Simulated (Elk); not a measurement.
**RbBr under changes of volume**

One of the cells (40.248 Å³/atom); the others are scaled copies at fixed shape and fractional positions:

```
Rb Br
1.0
     0.00000    3.42700    3.42700
     3.42700    0.00000    3.42700
     3.42700    3.42700    0.00000
Rb Br
1 1
Direct
  0.00000 0.00000 0.00000
  0.50000 0.50000 0.50000
```

* Program: Elk 11.2.3 (patched build)
* Functional: LDA
* Potentials or basis: APW+lo converged
* rgkmax: 10
* k mesh: 7 × 7 × 7
* Occupations: fermi-dirac, width 0.05 eV
* Spin: no spin polarisation

| volume (Å³/atom) | energy over the lowest point (meV/atom) | gap on the mesh (eV) |
| --- | --- | --- |
| 37.833 | 0.00 | 4.10 |
| 38.638 | 2.67 | 4.05 |
| 39.443 | ? | ? |
| 40.248 | 12.46 | 3.95 |
| 41.053 | 19.21 | 3.90 |
| 41.858 | 26.96 | 3.86 |
| 42.663 | 35.64 | 3.82 |

What does the run at 39.443 Å³/atom give?

Energy over the lowest point 6.89 meV/atom; gap on the mesh 4.00 eV.

Worked out: A Birch-Murnaghan fit of order 3 (a polynomial in V^(-2/3)) to the other rows has its minimum at 37.05 Å³/atom, just outside them, with B0 = V·E''(V) = 18.4 GPa and B' = 5.1. It gives 6.89 meV/atom at 39.443 Å³/atom, against the run's 6.89. A straight line through the other rows of the gap, of slope -2.36 eV per unit of ln V (its deformation potential), gives 4.00 eV, against the run's 4.00.

Energies are extrapolated to zero smearing.

Caveats: an odd mesh through Γ misses points on the zone boundary, where band edges often lie (some runs).

Spin-orbit coupling on Br, Rb is left out.

Run times: 7 timed runs behind this (LDA equation of state; inputs of 2 atoms) took 27 to 31 s of wall time each (median 29 s), on 4 threads of Arm Neoverse V1. Launch command: `OMP_NUM_THREADS=4 elk`. The hosts were shared with other jobs.
